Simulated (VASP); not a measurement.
# EuO (Fm-3m) in VASP: notebook, part 2 of 2

VASP 6.6.1.

### Step 4. Relaxation of cell and atoms, PBE, collinear spin, ferromagnetic start

This run uses another cell than the first one, of 16.17 Å³/atom, 0.950 times its volume.

File INCAR:

```
ALGO     = Normal         # electronic algorithm
AMIX     = 0.2          
AMIX_MAG = 0.8          
BMIX     = 1E-4         
BMIX_MAG = 1E-4         
EDIFF    = 1E-7           # SCF threshold, eV
EDIFFG   = -0.005         # ionic threshold
ENCUT    = 600            # plane-wave cutoff, eV
GGA      = PE             # functional
IBRION   = 2              # ionic algorithm
ISIF     = 3              # what is computed and relaxed
ISMEAR   = 1              # smearing method
ISPIN    = 2              # spin polarisation
LASPH    = T              # aspherical terms in the spheres
LCHARG   = F              # write CHGCAR
LMAXMIX  = 6              # l up to which the mixer works
LORBIT   = 11             # projections on sites
LREAL    = F              # projectors in reciprocal space
LWAVE    = F              # write WAVECAR
MAGMOM   = 7 0            # initial moments
NELM     = 150            # most SCF steps
NSW      = 90             # ionic steps
PREC     = Accurate       # precision mode
SIGMA    = 0.1            # smearing width, eV
```

File KPOINTS:

```
k-points
0
Gamma
  12 12 12
```

File POSCAR:

```
EuO                                     
1.0
    0.0000000000      2.5285757697      2.5285757697
    2.5285757697      0.0000000000      2.5285757697
    2.5285757697      2.5285757697      0.0000000000
  Eu              O             
     1     1
Direct
     0.0000000000000000    0.0000000000000000    0.0000000000000000
     0.5000000000000000    0.5000000000000000    0.5000000000000000
```

Potentials or basis: VASP PAW PBE potentials, release 64 (Eu, O).

On the command line:

```bash
cat potpaw_PBE.64/Eu/POTCAR potpaw_PBE.64/O/POTCAR > POTCAR
mpirun -np 1 vasp_std > vasp.out
```

OUTCAR:

```text
AMIX = 0.2
   AMIX_MAG = 0.8
   EDIFF = 1E-7
   EDIFFG = -0.005
   ENCUT = 600
   GGA = PE
   IBRION = 2
   ISIF = 3
   ISMEAR = 1
   ISPIN = 2
   LASPH = T
   LORBIT = 11
   LREAL = F
   NELM = 150
   NSW = 90
   PREC = Accurate

 ion  position               nearest neighbor table
   1  0.000  0.000  0.000-   2 2.53   2 2.53   2 2.53   2 2.53   2 2.53   2 2.53
   2  0.500  0.500  0.500-   1 2.53   1 2.53   1 2.53   1 2.53   1 2.53   1 2.53

  LATTYP: Found a face centered cubic cell.
 ALAT       =     5.0571515394

  Lattice vectors:

 A1 = (   0.0000000000,   2.5285757697,   2.5285757697)
 A2 = (   2.5285757697,   0.0000000000,   2.5285757697)
 A3 = (   2.5285757697,   2.5285757697,   0.0000000000)

Analysis of symmetry for initial positions (statically):
=====================================================================
 Subroutine PRICEL returns:
 Original cell was already a primitive cell.

 Routine SETGRP: Setting up the symmetry group for a
 face centered cubic supercell.

 Subroutine GETGRP returns: Found 48 space group operations
 (whereof 48 operations were pure point group operations)
 out of a pool of 48 trial point group operations.

The static configuration has the point symmetry O_h .

Analysis of symmetry for dynamics (positions and initial velocities):
=====================================================================
 Subroutine PRICEL returns:
 Original cell was already a primitive cell.

 Routine SETGRP: Setting up the symmetry group for a
 face centered cubic supercell.

 Subroutine GETGRP returns: Found 48 space group operations
 (whereof 48 operations were pure point group operations)
 out of a pool of 48 trial point group operations.

The dynamic configuration has the point symmetry O_h .

Analysis of structural, dynamic, and magnetic symmetry:
=====================================================================
 Subroutine PRICEL returns:
 Original cell was already a primitive cell.

 Routine SETGRP: Setting up the symmetry group for a
 face centered cubic supercell.
[... 153 lines left out ...]

  energy without entropy =      -22.04357746  energy(sigma->0) =      -22.04221999

 E-fermi :   5.0284     XC(G=0): -11.1424

 val. band max:        5.0179990997   @ k =  -0.0833   0.0833   0.0000
 cond. band min:       5.0318116610   @ k =  -0.4167   0.5000   0.0833
 fundamental gap:      0.0138125612
 Fermi energy:         5.0284106747

 spin component 1

 k-point     1 :       0.0000    0.0000    0.0000
  band No.  band energies     occupation
      1     -36.4749      1.00000
      2     -14.8112      1.00000
      3     -14.8112      1.00000
      4     -14.8112      1.00000
      5     -13.8991      1.00000
      6       1.0106      1.00000
[... 517 lines left out ...]
     18       9.7252      0.00000
     19      10.5208      0.00000

 [... further k-points ...]

 spin component 2

 k-point     1 :       0.0000    0.0000    0.0000
  band No.  band energies     occupation
      1     -33.4381      1.00000
      2     -13.9693      1.00000
      3     -12.5162      1.00000
      4     -12.5162      1.00000
      5     -12.5162      1.00000
      6       1.0993      1.00000
[... 517 lines left out ...]
     18      11.1449      0.00000
     19      11.6934      0.00000

 [... further k-points ...]

------------------------ aborting loop because EDIFF is reached ----------------------------------------

  FORCE on cell =-STRESS in cart. coord.  units (eV):
  Direction    XX          YY          ZZ          XY          YZ          ZX
  --------------------------------------------------------------------------------------
  -------------------------------------------------------------------------------------
  Total       -0.0029082     -0.0029082     -0.0029082      0.0000000      0.0000000      0.0000000
  in kB       -0.1441022     -0.1441022     -0.1441022      0.0000000      0.0000000      0.0000000
  external PRESSURE =      -0.1441022 kB  Pullay stress =       0.0000000 kB

 VOLUME and BASIS-vectors are now :
 -----------------------------------------------------------------------------
  energy-cutoff  :      600.00
  volume of cell :       32.33
      direct lattice vectors                 reciprocal lattice vectors
     0.000000000  2.528575770  2.528575770    -0.197739774  0.197739774  0.197739774
     2.528575770  0.000000000  2.528575770     0.197739774 -0.197739774  0.197739774
     2.528575770  2.528575770  0.000000000     0.197739774  0.197739774 -0.197739774

 POSITION                                       TOTAL-FORCE (eV/Angst)
 -----------------------------------------------------------------------------------
      0.00000      0.00000      0.00000         0.000000      0.000000      0.000000
      2.52858      2.52858      2.52858        -0.000000     -0.000000     -0.000000
 -----------------------------------------------------------------------------------
    total drift:                                0.000000      0.000000      0.000000

  FREE ENERGIE OF THE ION-ELECTRON SYSTEM (eV)
  ---------------------------------------------------
  free  energy   TOTEN  =       -22.0415412566 eV

  energy  without entropy=      -22.0435774613  energy(sigma->0) =      -22.04221999

 reached required accuracy - stopping structural energy minimisation

 total charge

# of ion       s       p       d       f       tot
--------------------------------------------------
    1        2.033   5.769   0.429   6.601  14.831
    2        1.553   3.412   0.000   0.000   4.964
--------------------------------------------------
tot          3.585   9.181   0.429   6.601  19.796

 magnetization (x)

# of ion       s       p       d       f       tot
--------------------------------------------------
    1       -0.012  -0.104   0.153   6.542   6.579
    2       -0.004  -0.093   0.000   0.000  -0.098
--------------------------------------------------
tot         -0.017  -0.198   0.153   6.542   6.481
```

CONTCAR:

```text
EuO
   1.00000000000000
     0.0000000000000000    2.5285757697000002    2.5285757697000002
     2.5285757697000002    0.0000000000000000    2.5285757697000002
     2.5285757697000002    2.5285757697000002    0.0000000000000000
  Eu              O
     1     1
Direct
     0.0000000000000000    0.0000000000000000    0.0000000000000000
     0.5000000000000000    0.5000000000000000    0.5000000000000000

  0.00000000E+00  0.00000000E+00  0.00000000E+00
  0.00000000E+00  0.00000000E+00  0.00000000E+00
```

Run time: 2.4 min. Hardware: 1 thread of Intel Xeon Platinum 8488C (Sapphire Rapids), shared host; peak memory 0.27 GiB.

Results:

* Free energy: -22.0415 eV
* Pressure after relaxing: 0.0 GPa
* Band gap on the k mesh: none (metal or under the smearing width)
* Net moment: 6.96 μB per cell
* Site moments: Eu +6.58; O -0.10 μB
* Valence electrons inside the program's atomic spheres: Eu 14.83; O 4.96

Final structure:
```xyz
2
Lattice="0.0000 2.5286 2.5286 2.5286 0.0000 2.5286 2.5286 2.5286 0.0000" Properties=species:S:1:pos:R:3 pbc="T T T"
Eu    0.0000    0.0000    0.0000
O     2.5286    2.5286    2.5286
```

Caveat: the relaxation stopped at its first step, so nothing moved; spin-orbit coupling is left out, which moves the levels of the heavy elements; a cell with one magnetic atom can't hold antiferromagnetic order, which such compounds often take; without U or exact exchange the f levels are misplaced, which can close gaps and shift moments and volumes. The state reached can hang on the start; a lower one may exist.

### Step 5. How close it comes

Step 2. Measured gap of EuO: 1.115 eV (optical; 300 K; a printed reference work, monograph). This calculation gives 0.00 eV (-1.11 eV). So large a miss can be the level of theory's own, or it may mean another phase, state or a wrong row. Spin-orbit coupling on Eu is left out. The value is that of PBE on a finite k mesh, which can miss the band edges, without temperature or zero-point motion. Semilocal functionals fall short of measured gaps as a rule. The run's magnetic order (collinear spin, ferromagnetic start) needn't be the measured crystal's.
